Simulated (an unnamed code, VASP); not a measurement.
**BaO2: VASP beside the unnamed code**

```
Ba O
1.0
    -1.90403    1.90403    3.42458
     1.90403   -1.90403    3.42458
     1.90403    1.90403   -3.42458
Ba O
1 2
Direct
  0.00000 0.00000 0.00000
  0.39135 0.39135 0.00000
  0.60865 0.60865 0.00000
```

Alike in both runs: functional PBE; dispersion D3(BJ); k mesh 10 × 10 × 10; occupations gaussian, width 0.02 eV; no spin polarisation.

The unnamed code relaxed the structure, and its values are those at the end. VASP's run is a single point on that final structure, the one shown.

|  | VASP | unnamed code |
| --- | --- | --- |
| version | VASP 6.6.1 | unnamed code |
| potentials or method | VASP PAW PBE potentials, release 64 (Ba_sv, O) | scalar-relativistic, plane waves, PAW |
| plane-wave cutoff (eV) | 520 | 420 |
| valence electrons in the cell | 22 | 22 |

VASP gave:

```
gap on the k mesh at the Fermi level (eV) : 2.20
least direct gap on the mesh (eV)         : 2.20
pressure (GPa)                            : 2.1
rms of the force components (eV/Å)        : 0.101
```

Problem. What did the unnamed code give for the same quantities?

Solution. gap on the k mesh at the Fermi level (eV): 2.30; least direct gap on the mesh (eV): 2.30; pressure (GPa): 0.0; rms of the force components (eV/Å): 0.000.

Caveats: spin-orbit coupling is left out, which moves the levels of the heavy elements. PBE gaps usually lie below the measured ones, often by a third to a half. A k mesh can miss the band edges.

How long it took:

- unnamed code: 45 s of wall time on 1 thread of an Intel Xeon Platinum 8375C (Ice Lake), started by `dft run input.yaml --threads 1 --pin off --max-ram 2048MiB --backend cpu --events-out ev --progress --plain --runs-dir out`.

Each run was timed once on a host shared with other jobs, which can slow it. The unnamed code's time covers its whole relaxation, of 9 steps. The unnamed code was a development build. These times show the scale of the cost.
